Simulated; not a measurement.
# Structures of PtPb: which is lowest?

Plane-wave DFT with scalar-relativistic PAW potentials, cutoff 420 eV, Γ-centred meshes chosen by cell and gap, Gaussian smearing with energies taken to zero width. Every cell was relaxed (cell and atoms) in a run of its own, within the symmetry of its start. Functional: PBEsol.

Relaxed structures (starts from databases or built by putting these elements on another compound's sites):
A. Pnma, 8 atoms in the computed cell, a = 6.978 Å, b = 3.960 Å, c = 6.044 Å; sites (symmetry × multiplicity) Pb .m. × 4, Pt .m. × 4; start: built
B. P6_3/mmc, 4 atoms in the computed cell, a = 4.296 Å, c = 5.478 Å; sites (symmetry × multiplicity) Pb -6m2 × 2, Pt -3m. × 2; start: built

Problem. Rank them by energy. Could pressure change the order?

Solution.
```tsv
structure	group	E − E(lowest) (meV/atom)	V (Å³/atom)	gap on mesh (eV)
B	P6_3/mmc	0.0	21.88	0.00
A	Pnma	80	20.88	0.00
```

B is lowest, 80 meV/atom under A. A is denser by 1.01 Å³/atom, so pressure favours it: ΔE/ΔV, with ΔE in eV and 1 eV/Å³ = 160.2 GPa, gives about 13 GPa for equal enthalpy if both cells were rigid, a rough figure since the two compress differently. Other structures may lie lower than all of these, and vibrations aren't counted.

Spin-orbit coupling is left out, which matters for the bands of heavy elements. For Tl, Pb and Bi spin-orbit coupling shifts energies too.

Run times: of two timed runs behind this (PBEsol cell relaxation; inputs of 4 to 8 atoms), the shorter took 1.9 min of wall time and the longer 2.1 min, on 1 to 2 threads of Arm Neoverse V1 or Intel Xeon 6975P-C (Granite Rapids). Launch command of the longer: `dft run input.yaml --threads 2 --pin off --max-ram 5120MiB --backend cpu --events-out ev --progress --plain --runs-dir out`. The hosts were shared with other jobs. The program was a development build.
